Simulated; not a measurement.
# Te3As2 (Kalgoorlieite) (C2/m): reference runs, part 2 of 2

The steps go on from the part before.

## (3) Single point, PBEsol (atoms moved at random, drawn with an rms of 0.05 Å)

input.yaml reads:

```yaml
crystal:
  lattice:
    - [7.17865, -2.00995, 0.0]
    - [7.17865, 2.00995, 0.0]
    - [-0.8811692412, 0.0, 9.859702925]
  atoms:
    - { symbol: Te, position: [0.616572, 0.630589, 0.96362] }
    - { symbol: Te, position: [0.373912, 0.368949, 0.033373] }
    - { symbol: Te, position: [0.227777, 0.214828, 0.657362] }
    - { symbol: Te, position: [0.778301, 0.782169, 0.337524] }
    - { symbol: Te, position: [0.974244, 0.968056, 0.715335] }
    - { symbol: Te, position: [0.032439, 0.025853, 0.286838] }
    - { symbol: As, position: [0.389033, 0.377801, 0.560798] }
    - { symbol: As, position: [0.607549, 0.618112, 0.438957] }
    - { symbol: As, position: [0.802691, 0.790142, 0.854129] }
    - { symbol: As, position: [0.197631, 0.205773, 0.138081] }
hamiltonian:
  xc: pbesol
  pseudopotentials: { kind: paw }
kpoints:
  mp_grid: { grid: [7, 7, 3] }
scf:
  occupations: { method: fermi_dirac, width: 0.05 }
output:
  forces: true
  stress: true
  eigenvalues: true
  write_density: true
  write_potential: true
  elf: true
  volumetric_format: npy
```

Potentials or basis: built-in PAW.

Launch:

```
$ dft run input.yaml --threads 4 --pin off --max-ram 11264MiB --backend cpu --events-out ev --progress --plain --runs-dir out
```

Log:

```text
Warning: RAYON_NUM_THREADS=4 ignored (pool sized by the plan → 4); use --threads N
Engine: dft, aarch64-unknown-linux-gnu
Pseudopotentials: kind: paw
Pseudopotential: Te, paw, valence charge 16, recommended cutoff 420 eV (normal), Te.paw
Pseudopotential: As, paw, valence charge 15, recommended cutoff 420 eV (normal), As.paw
Functional definition: PBEsol
  exchange = pbesol_x
  correlation = pbesol_c
Crystal: 10 atoms, lattice volume = 284.526 Å³
Basis set: ecut = 420 eV, 5571 PW (Γ), exchange–correlation on 100×100×144 points (8 copies of the dense FFT grid, shifted against one another)
Bands: 94, of which v1, the nominal top of the filled ones, is band 78 counted from 1 (77 counted from 0)
Symmetry: 1 space group operations
Space group: P1 (ITA 1), of the structure as read, at distance tolerance 6.6e-5 Å
k-points: 74 of 147 (time reversal used)
Non-local potential: Te, projectors of the file, l = 0: 2, l = 1: 2, l = 2: 2, l = 3: 2
Non-local potential: As, projectors of the file, l = 0: 2, l = 1: 2, l = 2: 3, l = 3: 1
PAW form: soft (Blöchl's): semilocal exchange-correlation on the pseudo side does not see the compensation charge
PAW frozen core: Te, regenerated for the run's functional, and the local potential with it (the file was generated under x = pbe(κ = 0.804, μ = 0.2195149727645171), c = pbe(β = 0.06672455060314922))
PAW frozen core: As, regenerated for the run's functional, and the local potential with it (the file was generated under x = pbe(κ = 0.804, μ = 0.2195149727645171), c = pbe(β = 0.06672455060314922))
PAW one-centre angular grid: Te, 590 points (default); XC on 64 Gauss nodes
PAW one-centre angular grid: As, 590 points (default); XC on 64 Gauss nodes
Initial density: superposition of atomic densities (neutral atoms: chi_scale 0, normalization atom), corrected by the library's trained network
Initial wavefunctions: pseudopotential atomic-orbital guess
Functional: x = pbesol(κ = 0.804, μ = 0.12345679012345678), c = pbesol(β = 0.046)
SCF iter   1: F=—  HF=-60661.255700 eV  |F-HF|=—  |Δ(HF+E_count)|=         —  Δρ=2.24e-3  dr2=2.65e-2  ethr=1.77e-3  ⟨swp⟩=6.4  Hψ=26671  notcnv=0  defer=99
preconditioner: auto → Resta (q_TF=auto, 2.468 Å⁻¹)  ε∞=4.5  [insulator: Δε(μ)=0.436 eV  Ē_g=8.750 eV  σ=0.050 eV  W_gap=0.97  n_scr=66 (ndim 8)  ℏωp=16.5 eV  f_vac=0.017  D(μ)=0.03/eV (n_scr^D=0)  ε∞_Penn≈4.5]
SCF iter   2: F=—  HF=-60661.246404 eV  |F-HF|=—  |Δ(HF+E_count)|=   9.30e-3  Δρ=1.20e-3  dr2=4.49e-3  ethr=1.70e-5  ⟨swp⟩=2.0  Hψ=10348  notcnv=0  defer=200
SCF iter   3: F=—  HF=-60661.246299 eV  |F-HF|=—  |Δ(HF+E_count)|=   1.05e-4  Δρ=5.18e-4  dr2=1.24e-3  ethr=2.88e-6  ⟨swp⟩=3.0  Hψ=12323  notcnv=0  defer=200
SCF iter   4: F=—  HF=-60661.246394 eV  |F-HF|=—  |Δ(HF+E_count)|=   9.46e-5  Δρ=1.87e-4  dr2=1.48e-4  ethr=7.96e-7  ⟨swp⟩=2.0  Hψ=7352  notcnv=0  defer=200
SCF iter   5: F=—  HF=-60661.246439 eV  |F-HF|=—  |Δ(HF+E_count)|=   4.48e-5  Δρ=5.39e-5  dr2=2.05e-5  ethr=9.46e-8  ⟨swp⟩=2.0  Hψ=8412  notcnv=0  defer=200
SCF iter   6: F=—  HF=-60661.246501 eV  |F-HF|=—  |Δ(HF+E_count)|=   6.26e-5  Δρ=2.20e-5  dr2=2.15e-6  ethr=1.32e-8  ⟨swp⟩=2.0  Hψ=12026  notcnv=0  defer=200
SCF iter   7: F=—  HF=-60661.246502 eV  |F-HF|=—  |Δ(HF+E_count)|=   1.13e-6  Δρ=8.73e-6  dr2=4.35e-7  ethr=1.38e-9  ⟨swp⟩=2.0  Hψ=9958  notcnv=0  defer=200
SCF iter   8: F=-60661.246502 eV  HF=-60661.246502 eV  |F-HF|=1.50e-8  |Δ(HF+E_count)|=  4.37e-11  Δρ=3.25e-6  dr2=5.91e-8  ethr=6.41e-11  ⟨swp⟩=15.6  Hψ=53182  notcnv=0
SCF 1 converged in 8 iterations: F = -60661.246502 eV  dr2 = 5.91e-8
SCF converged after 8 iterations
Free energy (F): -60661.246502 eV
Harris-Foulkes:  -60661.246502 eV  (|F-HF|=1.50e-8)
Internal energy: -60661.245837 eV  (E = F + TS)
E sigma→0 (E₀):  -60661.246169 eV
Entropy (-TS):   -0.000666 eV (-0.067 meV/atom)
Fermi energy:    9.369119 eV
--- Per-component energies (eV) ---
  E_band       = -2534.472712
  E_kinetic    = 1491.540374
  E_local      = -14998.701644  (includes V_loc(G=0)·N_el)
  E_nonlocal   = -4521.863699
  E_hartree    = 8892.247583
  E_xc         = -1054.460899
  E_vxc        = -940.768788  (∫ρ·V_xc dr)
  E_paw        = -34675.149218  (= ΣΔE_a)
  E_vpaw       = -1349.174986  (= ΣTr[D̂ρ^β])
  E_aug_tail   = -0.001107  (compensation charges beyond the density's cutoff)
  E_ewald      = -15800.971832
  E_core_change = 6.114606  (= ΣΔE_core)
  E_smearing   = -0.000666  (= −TS)
  E_closure    = 0.000000  (closes the sum)
  Σ components = -60661.246502   (vs F -60661.246502, Δ=0.00e0)
--- Forces (eV/Å), atoms counted from 1 ---
  atom   1  Te     0.12037950    -0.08939171    -0.02781422
  atom   2  Te     0.07688127    -0.02384852    -0.09482304
  atom   3  Te    -0.35441307     0.05110970     0.21146610
  atom   4  Te    -0.11474985     0.00504741    -0.01900484
  atom   5  Te    -0.21649579    -0.01595017     0.02662013
  atom   6  Te    -0.00874059     0.11436097    -0.12860082
  atom   7  As     0.40894065     0.02000091    -0.30975152
  atom   8  As     0.18873386    -0.11620558     0.10925721
  atom   9  As    -0.03745476     0.05666068     0.08392522
  atom  10  As    -0.06308085    -0.00178357     0.14873077
  max |Σ_I F_I| component: 5.00e-6 eV/Å
--- Stress (GPa, compression-positive) ---
       -0.587544      -0.023360      -0.476894
       -0.023360      -0.720869      -0.090037
       -0.476893      -0.090037      -0.807893
  P = ⅓ Tr σ = -0.7054 GPa (-7.054 kbar)
--- Band table (eV; the first three rows and the last of 74) ---
  k-point 0: bands = ["-27.7302", "-27.7240", "-27.6936", "-27.6893", "-27.6528", "-27.6317", "-27.6170", "-27.6088", "-27.6038", "-27.5944", "-27.5911", "-27.5896", "-27.5833", "-27.5699", "-27.5566", "-27.5444", "-27.5326", "-27.5301", "-27.5277", "-27.5228", "-27.5201", "-27.5193", "-27.5184", "-27.5179", "-27.5162", "-27.5112", "-27.5073", "-27.5039", "-27.4537", "-27.4513", "-26.9963", "-26.9941", "-26.9739", "-26.9693", "-26.9686", "-26.9668", "-26.9653", "-26.9545", "-26.9537", "-26.9503", "-26.9465", "-26.9445", "-26.9412", "-26.9365", "-26.9321", "-26.9281", "-26.9248", "-26.9245", "-26.9184", "-26.9087", "-4.8151", "-3.8424", "-3.7173", "-2.4780", "-2.1223", "-1.9604", "-0.6230", "0.0425", "0.1893", "0.8724", "3.4200", "5.3484", "5.4087", "5.5391", "5.7753", "6.2084", "6.2922", "6.7120", "6.8051", "7.1041", "7.2995", "7.9397", "8.3280", "8.3947", "8.4880", "8.5450", "8.6755", "8.7547", "10.2208", "10.4977", "10.7572", "10.8926", "10.9568", "11.0069", "11.1767", "11.2804", "11.3660", "11.7002", "12.0094", "12.6797", "12.7113", "14.6309", "14.8572", "15.0056"]
  k-point 1: bands = ["-27.7302", "-27.7240", "-27.6936", "-27.6893", "-27.6528", "-27.6317", "-27.6170", "-27.6088", "-27.6038", "-27.5944", "-27.5911", "-27.5896", "-27.5833", "-27.5699", "-27.5566", "-27.5444", "-27.5327", "-27.5300", "-27.5277", "-27.5228", "-27.5201", "-27.5193", "-27.5183", "-27.5179", "-27.5162", "-27.5112", "-27.5073", "-27.5039", "-27.4537", "-27.4513", "-26.9963", "-26.9941", "-26.9739", "-26.9693", "-26.9686", "-26.9668", "-26.9653", "-26.9545", "-26.9537", "-26.9503", "-26.9465", "-26.9445", "-26.9412", "-26.9365", "-26.9321", "-26.9281", "-26.9248", "-26.9245", "-26.9184", "-26.9087", "-4.6888", "-4.3149", "-3.3242", "-2.4331", "-2.0811", "-1.8628", "-1.0572", "-0.2388", "0.5857", "1.0429", "3.6598", "4.3753", "5.3333", "5.8839", "5.9746", "6.1623", "6.5382", "6.6061", "6.7375", "7.3755", "7.5891", "7.9066", "8.0439", "8.1435", "8.4722", "8.8708", "8.8876", "9.1500", "9.5858", "10.3110", "10.3492", "10.5953", "10.8116", "11.0667", "11.3689", "11.5093", "11.7098", "11.7994", "11.9823", "12.4123", "13.1213", "13.9395", "14.8835", "15.1501"]
  k-point 2: bands = ["-27.7298", "-27.7233", "-27.6934", "-27.6885", "-27.6527", "-27.6319", "-27.6170", "-27.6088", "-27.6039", "-27.5946", "-27.5910", "-27.5896", "-27.5833", "-27.5699", "-27.5566", "-27.5442", "-27.5328", "-27.5303", "-27.5276", "-27.5222", "-27.5198", "-27.5190", "-27.5186", "-27.5173", "-27.5157", "-27.5112", "-27.5073", "-27.5038", "-27.4538", "-27.4507", "-26.9963", "-26.9946", "-26.9738", "-26.9693", "-26.9691", "-26.9674", "-26.9651", "-26.9544", "-26.9540", "-26.9503", "-26.9465", "-26.9446", "-26.9417", "-26.9364", "-26.9320", "-26.9280", "-26.9249", "-26.9245", "-26.9185", "-26.9085", "-4.6478", "-3.7047", "-3.5742", "-2.3314", "-2.0753", "-1.8289", "-0.8133", "-0.0615", "0.0901", "0.8018", "3.6042", "4.8822", "5.0073", "5.3182", "5.5241", "5.6105", "5.8591", "6.1185", "6.4645", "7.2793", "7.5412", "7.8059", "7.9609", "8.1768", "8.4428", "8.6264", "8.8031", "9.0488", "10.2780", "10.4317", "10.5455", "10.8717", "11.0109", "11.1407", "11.4694", "11.6011", "11.9163", "12.1155", "12.3454", "12.4406", "13.4533", "14.4534", "14.8324", "14.9930"]
  k-point 73: bands = ["-27.7281", "-27.7202", "-27.6922", "-27.6857", "-27.6522", "-27.6325", "-27.6169", "-27.6088", "-27.6046", "-27.5952", "-27.5906", "-27.5896", "-27.5836", "-27.5699", "-27.5566", "-27.5433", "-27.5332", "-27.5311", "-27.5274", "-27.5212", "-27.5191", "-27.5190", "-27.5170", "-27.5148", "-27.5136", "-27.5113", "-27.5072", "-27.5031", "-27.4539", "-27.4483", "-26.9975", "-26.9960", "-26.9738", "-26.9713", "-26.9699", "-26.9690", "-26.9646", "-26.9554", "-26.9536", "-26.9502", "-26.9464", "-26.9452", "-26.9437", "-26.9360", "-26.9313", "-26.9278", "-26.9257", "-26.9239", "-26.9189", "-26.9078", "-3.2496", "-2.9757", "-2.5954", "-2.3717", "-2.0585", "-1.8493", "-1.0704", "-0.7486", "-0.3094", "-0.1651", "3.6070", "3.8646", "4.4155", "4.6878", "4.9897", "5.1310", "5.4446", "5.6904", "5.9042", "6.2575", "6.5138", "6.6860", "7.0045", "7.6439", "7.8596", "8.0243", "8.2178", "8.3032", "10.1231", "10.4634", "10.8412", "10.9480", "11.1838", "11.7791", "11.9705", "12.3265", "12.4229", "12.8684", "12.9969", "13.1239", "13.5370", "14.0765", "14.3682", "15.1697"]
```

It took 68 s on 4 threads of Arm Neoverse V2, shared host; peak memory 1.7 GiB.

Results:

- Free energy: -60661.2465 eV
- Pressure: -0.7 GPa
- Largest force: 0.513 eV/Å
- Band gap on the k mesh: 0.42 eV, indirect (least direct gap 0.44 eV)

Forces on the atoms (eV/Å):
```
Te   0.120 -0.089 -0.028
Te   0.077 -0.024 -0.095
Te  -0.354  0.051  0.211
Te  -0.115  0.005 -0.019
Te  -0.216 -0.016  0.027
Te  -0.009  0.114 -0.129
As   0.409  0.020 -0.310
As   0.189 -0.116  0.109
As  -0.037  0.057  0.084
As  -0.063 -0.002  0.149
```

Caveat: odd divisions of the mesh miss points on the zone boundary, where band edges often lie, so the gap on the mesh can be too wide; spin-orbit coupling is left out, which moves the levels of the heavy elements; the PAW data sets come from PBE, with cores solved anew for the run's functional, which leaves a small shift of forces and pressure. A k mesh can miss the band edges.
